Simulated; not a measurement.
**Epitaxial strain in CaIn: moduli and critical thickness**

Level of theory: DFT PBE, scalar-relativistic, plane waves, PAW. (420 eV cutoff, 12×12×12 k-mesh, Gaussian smearing of 0.10 eV, no spin polarisation)

The relaxed crystal:

```xyz
2
Lattice="3.8625 0.0000 0.0000 0.0000 3.8625 0.0000 0.0000 0.0000 3.8625" Properties=species:S:1:pos:R:3 pbc="T T T"
Ca    0.0000    0.0000    0.0000
In    1.9312    1.9312    1.9312
```

The a-b plane is strained alike in both directions, as on a substrate, while c and the atoms relax within the symmetry that the strain leaves. Stress is positive in compression; energies are free energies at the smearing used, per atom. In a metal the modulus and the response of c depend on the k mesh and the smearing, and in simple metals such as Al they can be off by tens of per cent.

| strain (%) | c (Å) | σ in plane (GPa) | ΔE (meV/atom) |
| --- | --- | --- | --- |
| -6.0 | 4.2301 | 1.94 | 19.24 |
| -4.0 | 4.1091 | 1.18 | 7.49 |
| -2.0 | 3.9884 | 0.49 | 1.64 |
| +0.0 | 3.8624 | 0.00 | 0.00 |
| +2.0 | 3.7739 | -0.78 | 2.65 |
| +4.0 | 3.6999 | -1.60 | 11.01 |
| +6.0 | 3.6400 | -2.46 | 25.49 |

Problem. Get the biaxial modulus twice, from the stresses and from the energies of the innermost pair.

Solution. From stress: M = −Δσ/Δε = (0.49 − (-0.78)) / 0.040 = 32 GPa. Two in-plane directions each store σε/2, so the energy density is Mε²: M = (mean ΔE)/(V ε²) = 2.15 meV / (28.811 Å³ × 0.020²) × 0.16022 GPa Å³/meV = 30 GPa. The two differ by 6 %: energies of a few meV carry noise.

Problem. How well does Mε², with M from the stresses, predict the outermost points?

Solution. 20.6 meV predicted against 19.2 computed at -6.0 %; 20.6 meV predicted against 25.5 computed at +6.0 %. Stretching costs more than compression here, the less common case.

Problem. How does c respond, and up to what thickness can a film with 1 % or 2 % misfit stay coherent on a thick substrate?

Solution. c answers with ε_c = −1.38 ε. In an isotropic solid that ratio is 2ν/(1 − ν), so ν = r/(2 + r) = 0.41. A film of thickness h stores Mε²h per area, 3.2 mJ/m² per nm at 1 %. The Matthews–Blakeslee balance for pure edge misfit dislocations, h = b/(8πf(1 + ν)) × (ln(h/b) + 1), with b taken as the in-plane vector a = 3.86 Å, solved by iteration, gives 3.5 nm at f = 1 % and 1.1 nm at 2 %. This is an isotropic estimate in which the moduli cancel; the real Burgers vector, glide system, anisotropy and slow kinetics can shift it by a factor of a few, mostly upward.

Wall times with 2 atoms in the input, where recorded: PBE single point, 4.6 s; PBE cell relaxation (6 runs), 52 to 68 s each. They ran on one thread (processor not recorded). Launch command: `dft run input.yaml --threads 1 --pin off --max-ram 1331MiB --backend cpu --events-out ev --progress --plain --runs-dir out`. The times give a sense of scale, and aren't a controlled comparison. The program was a development build.
